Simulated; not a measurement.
# SnSeS: a listed cell, distorted in several ways

A set of self-consistent runs on SnSeS under moves of single atoms, random distortions, distortions that keep the symmetry, other functionals, to map its energy surface near the listed cell.

Program: an electronic-structure code. Level of theory: DFT PBE, scalar-relativistic, plane waves, PAW. These are calculated values, not measurements.

## (1) The structure to begin with

Symmetry: P3m1, No. 156, trigonal system. The conventional cell has a = 3.760 Å, b = 3.760 Å, c = 6.364 Å, α = 90.00°, β = 90.00°, γ = 120.00°. Sn (site symmetry 3m) has 3 S at 2.61 Å and 3 Se at 2.69 Å as nearest neighbours. Se (site symmetry 3m) has 3 Sn at 2.69 Å as nearest neighbours. Around S (site symmetry 3m) lie 3 Sn at 2.61 Å.

As a file:

```
CELL_PARAMETERS angstrom
3.76020 0.00000 0.00000
-1.88010 3.25643 0.00000
0.00000 0.00000 6.36403
ATOMIC_POSITIONS crystal
Sn 0.33333 0.66667 0.00765
Se 0.00000 0.00000 0.75771
S 0.66667 0.33333 0.23464
```

The structure comes from the Materials Project (structure only).

## (2) A distortion that keeps the symmetry

What differs from the listed cell: strain xx, yy, zz, yz, xz, xy = -2.0, -2.0, +4.0, +0.0, +0.0, +0.0 %; atoms moved by 0.06 Å root mean square, at most 0.07 Å.

Contents of input.yaml:

```yaml
crystal:
  lattice:
    - [3.6864651349, 0.0, 0.0]
    - [-1.8432325674, 3.1925724569, 0.0]
    - [0.0, 0.0, 6.6210679802]
  atoms:
    - { symbol: Sn, position: [0.33333333, 0.66666667, -0.0038023904] }
    - { symbol: Se, position: [0.0, 0.0, 0.7693532728] }
    - { symbol: S, position: [0.66666667, 0.33333333, 0.2344501176] }
basis:
  ecutwfc: 420
kpoints:
  mp_grid: { grid: [9, 9, 4] }
hamiltonian:
  xc: pbe
scf:
  occupations: { method: gaussian, width: 0.02 }
output:
  forces: true
  stress: true
  eigenvalues: true
  populations: true
```

Standard output, shortened:

```text
Warning: RAYON_NUM_THREADS=1 ignored (pool sized by the plan → 1); use --threads N
[...]
Pseudopotentials: kind: paw
Pseudopotential: Sn, paw, valence charge 14, recommended cutoff 420 eV (normal), Sn.paw
Pseudopotential: Se, paw, valence charge 16, recommended cutoff 420 eV (normal), Se.paw
Pseudopotential: S, paw, valence charge 6, recommended cutoff 420 eV (normal), S.paw
Functional definition: PBE
[...]
Crystal: 3 atoms, lattice volume = 77.925 Å³
Basis set: ecut = 420 eV, 1535 PW (Γ), exchange–correlation on 50×50×90 points (8 copies of the dense FFT grid, shifted against one another)
Bands: 22, of which v1, the nominal top of the filled ones, is band 18 counted from 1 (17 counted from 0)
Symmetry: 6 space group operations
Space group: P3m1 (ITA 156), of the structure as read, at distance tolerance 4.3e-5 Å
k-points: 43 of 324 (time reversal used)
[...]
SCF iter   1: F=—  HF=-12396.225376 eV  |F-HF|=—  |Δ(HF+E_count)|=         —  Δρ=1.40e-3  dr2=2.07e-3  ethr=1.77e-3  ⟨swp⟩=6.5  Hψ=4752  notcnv=0
[...]
SCF iter   6: F=-12396.224615 eV  HF=-12396.224615 eV  |F-HF|=7.10e-8  |Δ(HF+E_count)|=   2.57e-7  Δρ=7.20e-6  dr2=4.16e-8  ethr=2.78e-10  ⟨swp⟩=6.0  Hψ=3983  notcnv=0
[...]
SCF converged after 6 iterations
Free energy (F): -12396.224615 eV
[...]
E sigma→0 (E₀):  -12396.224615 eV
Fermi energy:    6.936329 eV
[...]
--- Forces (eV/Å), atoms counted from 1 ---
  atom   1  Sn     0.00000000    -0.00000000     2.03904594
  atom   2  Se    -0.00000000     0.00000000    -1.41146412
  atom   3  S      0.00000000     0.00000000    -0.62761292
[...]
--- Stress (GPa, compression-positive) ---
        5.251284       0.000000       0.000000
        0.000000       5.251284      -0.000000
        0.000000      -0.000000       2.583049
  P = ⅓ Tr σ = 4.3619 GPa (43.619 kbar)
--- Band table (eV; the first three rows and the last of 43) ---
  k-point 0: bands = ["-40.4303", "-40.4303", "-40.4021", "-40.4021", "-40.3901", "-14.7237", "-14.7237", "-14.6731", "-14.6544", "-14.6544", "-7.6091", "-5.5825", "0.6402", "5.7975", "5.8895", "5.8895", "6.2564", "6.2564", "8.1281", "9.9192", "11.5036", "11.5036"]
[...]
--- Löwdin populations: 3 sites ---
  site symbol       q [e]
     0     Sn     13.2721
     1     Se     16.2257
     2      S      6.3594
  spilling = 0.003968 (of n_electrons = 36.000000)
```

Run time: 8.9 s. Hardware: 1 thread of an Arm CPU, shared host; peak memory 0.38 GiB.

By site:

| atom | Löwdin electrons |
| --- | --- |
| Sn1 | 13.27 |
| Se2 | 16.23 |
| S3 | 6.36 |

## (3) Random moves and strain, cell strained

Against the listed cell: strain xx, yy, zz, yz, xz, xy = +2.2, +2.6, +6.9, +1.5, +1.1, +0.1 %; atoms moved by 0.03 Å root mean square, at most 0.03 Å.

Contents of input.yaml:

```yaml
crystal:
  lattice:
    - [3.8412726804, 0.0025193358, 0.0414750359]
    - [-1.9184545314, 3.3396432243, 0.0292161347]
    - [0.0701951959, 0.0976241437, 6.8015517294]
  atoms:
    - { symbol: Sn, position: [0.331615914, 0.6646306988, 0.0118053774] }
    - { symbol: Se, position: [0.0035379089, -0.0045724905, 0.7565083306] }
    - { symbol: S, position: [0.6648461771, 0.3399417917, 0.231687292] }
basis:
  ecutwfc: 420
kpoints:
  mp_grid: { grid: [9, 9, 4] }
hamiltonian:
  xc: pbe
scf:
  occupations: { method: gaussian, width: 0.02 }
output:
  forces: true
  stress: true
  eigenvalues: true
```

Standard output, shortened:

```text
Warning: RAYON_NUM_THREADS=1 ignored (pool sized by the plan → 1); use --threads N
[...]
[... 5 set-up lines as earlier in the session ...]
[...]
Crystal: 3 atoms, lattice volume = 87.258 Å³
Basis set: ecut = 420 eV, 1699 PW (Γ), exchange–correlation on 54×54×96 points (8 copies of the dense FFT grid, shifted against one another)
Bands: 22, of which v1, the nominal top of the filled ones, is band 18 counted from 1 (17 counted from 0)
Symmetry: 1 space group operations
Space group: P1 (ITA 1), of the structure as read, at distance tolerance 4.4e-5 Å
k-points: 163 of 324 (time reversal used)
[...]
SCF iter   1: F=—  HF=-12396.278504 eV  |F-HF|=—  |Δ(HF+E_count)|=         —  Δρ=2.23e-3  dr2=1.48e-2  ethr=1.77e-3  ⟨swp⟩=6.4  Hψ=17980  notcnv=0
[...]
SCF iter   6: F=-12396.275420 eV  HF=-12396.275420 eV  |F-HF|=1.19e-7  |Δ(HF+E_count)|=   1.41e-6  Δρ=7.95e-6  dr2=7.75e-8  ethr=2.78e-10  ⟨swp⟩=6.2  Hψ=17390  notcnv=0
[...]
SCF converged after 6 iterations
Free energy (F): -12396.275420 eV
[...]
E sigma→0 (E₀):  -12396.275420 eV
Fermi energy:    5.586941 eV
[...]
--- Forces (eV/Å), atoms counted from 1 ---
  atom   1  Sn     0.01998089     0.04834725    -0.62151701
  atom   2  Se     0.00952492     0.11649787     1.11431531
  atom   3  S     -0.02950629    -0.16484615    -0.49275471
[...]
--- Stress (GPa, compression-positive) ---
       -3.290139      -0.064390      -0.171812
       -0.064390      -3.221168      -0.863838
       -0.171812      -0.863838      -4.829849
  P = ⅓ Tr σ = -3.7804 GPa (-37.804 kbar)
--- Band table (eV; the first three rows and the last of 163) ---
[... band rows left out ...]
[...]
```

Wall time 29 s (1 thread of an Arm CPU, shared host); peak memory 0.51 GiB.

## (4) Functional and cell changed: r2SCAN

The change: strain xx, yy, zz, yz, xz, xy = +0.8, +0.8, +0.8, +0.0, +0.0, +0.0 %.

Contents of input.yaml:

```yaml
crystal:
  lattice:
    - [3.7887802506, 0.0, 0.0]
    - [-1.8943901253, 3.2811799463, 0.0]
    - [0.0, 0.0, 6.4123916001]
  atoms:
    - { symbol: Sn, position: [0.33333333, 0.66666667, 0.00764606] }
    - { symbol: Se, position: [0.0, 0.0, 0.7577104] }
    - { symbol: S, position: [0.66666667, 0.33333333, 0.23464454] }
basis:
  ecutwfc: 500
kpoints:
  mp_grid: { grid: [9, 9, 4] }
hamiltonian:
  xc: r2scan
scf:
  occupations: { method: gaussian, width: 0.02 }
output:
  forces: true
  stress: true
  eigenvalues: true
```

Standard output, shortened:

```text
Warning: RAYON_NUM_THREADS=1 ignored (pool sized by the plan → 1); use --threads N
[...]
[... 1 set-up line as earlier in the session ...]
Pseudopotential: Sn, paw, valence charge 14, recommended cutoff 500 eV (meta_gga), Sn.paw
Pseudopotential: Se, paw, valence charge 16, recommended cutoff 500 eV (meta_gga), Se.paw
Pseudopotential: S, paw, valence charge 6, recommended cutoff 500 eV (meta_gga), S.paw
Functional definition: r2SCAN
[...]
Crystal: 3 atoms, lattice volume = 79.717 Å³
Basis set: ecut = 500 eV, 2027 PW (Γ), exchange–correlation on 120×120×192 points (64 copies of the dense FFT grid, shifted against one another)
Bands: 22, of which v1, the nominal top of the filled ones, is band 18 counted from 1 (17 counted from 0)
[... 2 set-up lines as earlier in the session ...]
k-points: 43 of 324 (time reversal used)
[...]
SCF iter   1: F=—  HF=-12423.895946 eV  |F-HF|=—  |Δ(HF+E_count)|=         —  Δρ=6.72e-3  dr2=6.00e-2  dr2_τ=9.95e-3  ethr=1.77e-3  ⟨swp⟩=6.4  Hψ=4772  notcnv=0
[...]
SCF iter   6: F=-12423.908528 eV  HF=-12423.908528 eV  |F-HF|=7.20e-9  |Δ(HF+E_count)|=   1.74e-6  Δρ=7.43e-6  dr2=7.49e-8  dr2_τ=1.25e-9  ethr=2.78e-10  ⟨swp⟩=3.6  Hψ=4045  notcnv=0
[...]
SCF converged after 6 iterations
Free energy (F): -12423.908528 eV
[...]
E sigma→0 (E₀):  -12423.908528 eV
Fermi energy:    6.495123 eV
[...]
--- Forces (eV/Å), atoms counted from 1 ---
  atom   1  Sn     0.00000000    -0.00000000    -0.02838274
  atom   2  Se     0.00000000    -0.00000000     0.23167635
  atom   3  S      0.00000000     0.00000000    -0.20328684
[...]
--- Stress (GPa, compression-positive) ---
       -1.657288       0.000000       0.000000
        0.000000      -1.657288       0.000000
        0.000000       0.000000      -1.397698
  P = ⅓ Tr σ = -1.5708 GPa (-15.708 kbar)
--- Band table (eV; the first three rows and the last of 43) ---
[... band rows left out ...]
[...]
```

Run time: 16 s. Hardware: 1 thread of an Arm CPU, shared host; peak memory 0.53 GiB.

## (5) A random distortion, cell strained

Against the listed cell: strain xx, yy, zz, yz, xz, xy = -1.2, -5.0, -2.8, +1.0, +0.5, +0.0 %; atoms moved by 0.25 Å root mean square, at most 0.34 Å.

Contents of input.yaml:

```yaml
crystal:
  lattice:
    - [3.7151554815, 0.0006768365, 0.0171841264]
    - [-1.8569915832, 3.0938898203, 0.023809426]
    - [0.0290835943, 0.0633220488, 6.188186999]
  atoms:
    - { symbol: Sn, position: [0.331179641, 0.6908311612, -0.0090697763] }
    - { symbol: Se, position: [0.0319020405, -0.0629922745, 0.7784378484] }
    - { symbol: S, position: [0.6369171945, 0.3721641842, 0.2306329279] }
basis:
  ecutwfc: 420
kpoints:
  mp_grid: { grid: [9, 9, 4] }
hamiltonian:
  xc: pbe
scf:
  occupations: { method: gaussian, width: 0.02 }
output:
  forces: true
  stress: true
  eigenvalues: true
  populations: true
```

Standard output, shortened:

```text
Warning: RAYON_NUM_THREADS=1 ignored (pool sized by the plan → 1); use --threads N
[...]
[... 5 set-up lines as earlier in the session ...]
[...]
Crystal: 3 atoms, lattice volume = 71.127 Å³
Basis set: ecut = 420 eV, 1365 PW (Γ), exchange–correlation on 50×50×90 points (8 copies of the dense FFT grid, shifted against one another)
Bands: 22, of which v1, the nominal top of the filled ones, is band 18 counted from 1 (17 counted from 0)
[... 1 set-up line as earlier in the session ...]
Space group: P1 (ITA 1), of the structure as read, at distance tolerance 4.1e-5 Å
k-points: 163 of 324 (time reversal used)
[...]
SCF iter   6: F=-12394.637675 eV  HF=-12394.637675 eV  |F-HF|=6.55e-8  |Δ(HF+E_count)|=   1.67e-7  Δρ=9.92e-6  dr2=9.60e-8  ethr=2.78e-10  ⟨swp⟩=4.1  Hψ=16361  notcnv=0
[...]
SCF converged after 6 iterations
Free energy (F): -12394.637675 eV
[...]
E sigma→0 (E₀):  -12394.637675 eV
Fermi energy:    8.247350 eV
[...]
--- Forces (eV/Å), atoms counted from 1 ---
  atom   1  Sn     4.08025622    -2.17737800     5.47758669
  atom   2  Se    -4.49751552     2.72414811    -6.41552832
  atom   3  S      0.41726966    -0.54677127     0.93794619
[...]
--- Stress (GPa, compression-positive) ---
       22.891219      -5.125755      14.410434
       -5.125754      14.713369      -9.616354
       14.410432      -9.616354      23.431721
  P = ⅓ Tr σ = 20.3454 GPa (203.454 kbar)
--- Band table (eV; the first three rows and the last of 163) ---
[... band rows left out ...]
[...]
--- Löwdin populations: 3 sites ---
  site symbol       q [e]
     0     Sn     13.1967
     1     Se     16.2470
     2      S      6.3779
  spilling = 0.004956 (of n_electrons = 36.000000)
```

Run time: 35 s. Hardware: 1 thread of an Arm CPU, shared host; peak memory 0.52 GiB.

Site by site:

| atom | Löwdin electrons |
| --- | --- |
| Sn1 | 13.20 |
| Se2 | 16.25 |
| S3 | 6.38 |

The Löwdin counts miss 0.18 of the 36 electrons, which the atomic orbitals do not span, so they are no charges.

Sizes of the forces (eV/Å): Sn1 7.17, Se2 8.30, S3 1.16.

## (6) A distortion that keeps the symmetry

Against the listed cell: strain xx, yy, zz, yz, xz, xy = -1.0, -1.0, -4.0, +0.0, +0.0, +0.0 %; atoms moved by 0.03 Å root mean square, at most 0.04 Å.

Contents of input.yaml:

```yaml
crystal:
  lattice:
    - [3.724142366, 0.0, 0.0]
    - [-1.862071183, 3.2252018962, 0.0]
    - [0.0, 0.0, 6.1120732599]
  atoms:
    - { symbol: Sn, position: [0.33333333, 0.66666667, 0.0009943766] }
    - { symbol: Se, position: [0.0, 0.0, 0.7606502436] }
    - { symbol: S, position: [0.66666667, 0.33333333, 0.2383563798] }
basis:
  ecutwfc: 420
kpoints:
  mp_grid: { grid: [9, 9, 4] }
hamiltonian:
  xc: pbe
scf:
  occupations: { method: gaussian, width: 0.02 }
output:
  forces: true
  stress: true
  eigenvalues: true
```

Standard output, shortened:

```text
Warning: RAYON_NUM_THREADS=1 ignored (pool sized by the plan → 1); use --threads N
[...]
[... 5 set-up lines as earlier in the session ...]
[...]
Crystal: 3 atoms, lattice volume = 73.413 Å³
Basis set: ecut = 420 eV, 1425 PW (Γ), exchange–correlation on 50×50×90 points (8 copies of the dense FFT grid, shifted against one another)
Bands: 22, of which v1, the nominal top of the filled ones, is band 18 counted from 1 (17 counted from 0)
[... 1 set-up line as earlier in the session ...]
Space group: P3m1 (ITA 156), of the structure as read, at distance tolerance 4.2e-5 Å
k-points: 43 of 324 (time reversal used)
[...]
SCF iter   1: F=—  HF=-12396.217993 eV  |F-HF|=—  |Δ(HF+E_count)|=         —  Δρ=1.38e-3  dr2=1.86e-3  ethr=1.77e-3  ⟨swp⟩=6.5  Hψ=4810  notcnv=0
[...]
SCF iter   6: F=-12396.216934 eV  HF=-12396.216934 eV  |F-HF|=5.50e-8  |Δ(HF+E_count)|=   1.77e-7  Δρ=7.61e-6  dr2=4.29e-8  ethr=2.78e-10  ⟨swp⟩=5.9  Hψ=3842  notcnv=0
[...]
SCF converged after 6 iterations
Free energy (F): -12396.216934 eV
[...]
E sigma→0 (E₀):  -12396.216934 eV
Fermi energy:    7.741772 eV
[...]
--- Forces (eV/Å), atoms counted from 1 ---
  atom   1  Sn    -0.00000000    -0.00000000     1.21022139
  atom   2  Se    -0.00000000    -0.00000000    -1.63707691
  atom   3  S      0.00000000     0.00000000     0.42686352
[...]
--- Stress (GPa, compression-positive) ---
        6.224868       0.000000       0.000000
        0.000000       6.224868       0.000000
        0.000000       0.000000       7.740086
  P = ⅓ Tr σ = 6.7299 GPa (67.299 kbar)
--- Band table (eV; the first three rows and the last of 43) ---
[... band rows left out ...]
[...]
```

Run time: 7.5 s. Hardware: 1 thread of an Arm CPU, shared host; peak memory 0.38 GiB.

## (7) Functional and cell changed: PBEsol

Against the listed cell: strain xx, yy, zz, yz, xz, xy = -2.3, -2.3, +0.7, +0.0, +0.0, +0.0 %; atoms moved by 0.03 Å root mean square, at most 0.04 Å.

Contents of input.yaml:

```yaml
crystal:
  lattice:
    - [3.6737932517, 0.0, 0.0]
    - [-1.8368966259, 3.1815982842, 0.0]
    - [0.0, 0.0, 6.4087004656]
  atoms:
    - { symbol: Sn, position: [0.33333333, 0.66666667, 0.0027131041] }
    - { symbol: Se, position: [0.0, 0.0, 0.7640604488] }
    - { symbol: S, position: [0.66666667, 0.33333333, 0.2332274471] }
basis:
  ecutwfc: 420
kpoints:
  mp_grid: { grid: [9, 9, 4] }
hamiltonian:
  xc: pbesol
scf:
  occupations: { method: gaussian, width: 0.02 }
output:
  forces: true
  stress: true
  eigenvalues: true
```

Standard output, shortened:

```text
Warning: RAYON_NUM_THREADS=1 ignored (pool sized by the plan → 1); use --threads N
[...]
[... 4 set-up lines as earlier in the session ...]
Functional definition: PBEsol
[...]
Crystal: 3 atoms, lattice volume = 74.908 Å³
Basis set: ecut = 420 eV, 1485 PW (Γ), exchange–correlation on 50×50×90 points (8 copies of the dense FFT grid, shifted against one another)
Bands: 22, of which v1, the nominal top of the filled ones, is band 18 counted from 1 (17 counted from 0)
[... 2 set-up lines as earlier in the session ...]
k-points: 43 of 324 (time reversal used)
[...]
SCF iter   1: F=—  HF=-12259.928620 eV  |F-HF|=—  |Δ(HF+E_count)|=         —  Δρ=3.97e-3  dr2=2.04e-2  ethr=1.77e-3  ⟨swp⟩=6.4  Hψ=4755  notcnv=0
[...]
SCF iter   7: F=-12259.921426 eV  HF=-12259.921426 eV  |F-HF|=6.11e-8  |Δ(HF+E_count)|=   5.19e-7  Δρ=5.46e-6  dr2=3.92e-8  ethr=2.78e-10  ⟨swp⟩=6.0  Hψ=3947  notcnv=0
[...]
SCF converged after 7 iterations
Free energy (F): -12259.921426 eV
[...]
E sigma→0 (E₀):  -12259.921426 eV
Fermi energy:    7.361136 eV
[...]
--- Forces (eV/Å), atoms counted from 1 ---
  atom   1  Sn     0.00000000    -0.00000000     0.89170508
  atom   2  Se    -0.00000000    -0.00000000    -1.00409658
  atom   3  S      0.00000000     0.00000000     0.11242357
[...]
--- Stress (GPa, compression-positive) ---
        3.706095       0.000000      -0.000000
       -0.000000       3.706095       0.000000
       -0.000000       0.000000       3.269413
  P = ⅓ Tr σ = 3.5605 GPa (35.605 kbar)
--- Band table (eV; the first three rows and the last of 43) ---
[... band rows left out ...]
[...]
```

Run time: 8.2 s. Hardware: 1 thread of an Arm CPU, shared host; peak memory 0.38 GiB.

## (8) A single atom displaced

Against the listed cell: atom 3 (S) moved by 0.38 Å.

Contents of input.yaml:

```yaml
crystal:
  lattice:
    - [3.76020271, 0.0, 0.0]
    - [-1.880101355, 3.2564310702, 0.0]
    - [0.0, 0.0, 6.36402501]
  atoms:
    - { symbol: Sn, position: [0.33333333, 0.66666667, 0.00764606] }
    - { symbol: Se, position: [0.0, 0.0, 0.7577104] }
    - { symbol: S, position: [0.766395336, 0.33333333, 0.23464454] }
basis:
  ecutwfc: 420
kpoints:
  mp_grid: { grid: [9, 9, 4] }
hamiltonian:
  xc: pbe
scf:
  occupations: { method: gaussian, width: 0.02 }
output:
  forces: true
  stress: true
  eigenvalues: true
  populations: true
```

Standard output, shortened:

```text
Warning: RAYON_NUM_THREADS=1 ignored (pool sized by the plan → 1); use --threads N
[...]
[... 5 set-up lines as earlier in the session ...]
[...]
Crystal: 3 atoms, lattice volume = 77.926 Å³
Basis set: ecut = 420 eV, 1533 PW (Γ), exchange–correlation on 54×54×90 points (8 copies of the dense FFT grid, shifted against one another)
Bands: 22, of which v1, the nominal top of the filled ones, is band 18 counted from 1 (17 counted from 0)
[... 1 set-up line as earlier in the session ...]
Space group: P1 (ITA 1), of the structure as read, at distance tolerance 4.3e-5 Å
k-points: 163 of 324 (time reversal used)
[...]
SCF iter   6: F=-12396.131409 eV  HF=-12396.131409 eV  |F-HF|=5.15e-8  |Δ(HF+E_count)|=   3.60e-7  Δρ=7.03e-6  dr2=4.03e-8  ethr=2.78e-10  ⟨swp⟩=6.0  Hψ=16401  notcnv=0
[...]
SCF converged after 6 iterations
Free energy (F): -12396.131409 eV
[...]
E sigma→0 (E₀):  -12396.131409 eV
Fermi energy:    6.846585 eV
[...]
--- Forces (eV/Å), atoms counted from 1 ---
  atom   1  Sn     1.14266848     0.66008208    -0.76681758
  atom   2  Se     0.22764983    -0.12337185    -0.30353550
  atom   3  S     -1.37030930    -0.53671916     1.07034960
[...]
--- Stress (GPa, compression-positive) ---
        3.534543       0.456003      -4.480333
        0.456003       2.926260      -1.217487
       -4.480332      -1.217487       5.048186
  P = ⅓ Tr σ = 3.8363 GPa (38.363 kbar)
--- Band table (eV; the first three rows and the last of 163) ---
[... band rows left out ...]
[...]
--- Löwdin populations: 3 sites ---
  site symbol       q [e]
     0     Sn     13.2586
     1     Se     16.2404
     2      S      6.3568
  spilling = 0.004005 (of n_electrons = 36.000000)
```

Wall time 35 s (1 thread of an Arm CPU, shared host); peak memory 0.53 GiB.

Per atom:

| atom | Löwdin electrons |
| --- | --- |
| Sn1 | 13.26 |
| Se2 | 16.24 |
| S3 | 6.36 |

## (9) Summary of results

| step | case | energy (meV/atom) | pressure (GPa) | largest force (eV/Å) | gap on the mesh (eV) |
| --- | --- | --- | --- | --- | --- |
| 2 | a distortion that keeps the symmetry | +0.0 | 4.4 | 2.04 | 1.11 |
| 3 | random moves and strain, cell strained | -16.9 | -3.8 | 1.12 | 0.41 |
| 4 | functional and cell changed: r2SCAN | n/a | -1.6 | 0.23 | 1.28 |
| 5 | a random distortion, cell strained | +529.0 | 20.3 | 8.30 | 0.83 |
| 6 | a distortion that keeps the symmetry | +2.6 | 6.7 | 1.64 | 1.24 |
| 7 | functional and cell changed: PBEsol | n/a | 3.6 | 1.00 | 1.12 |
| 8 | a single atom displaced | +31.1 | 3.8 | 1.82 | 0.74 |

Energies are counted from step 2, with the smearing taken to zero. Other atoms or functionals have another zero of energy (n/a). 

What this shows: Among the distorted cells of the listed formula and level the largest force, 8.30 eV/Å, acts on Se2 in step 5. Among the distorted cells of the listed formula and level the gap runs from 0.41 eV to 1.24 eV.

The gaps are Kohn-Sham values of a semilocal functional, not quasiparticle or optical gaps. Such gaps usually fall short of the measured ones.
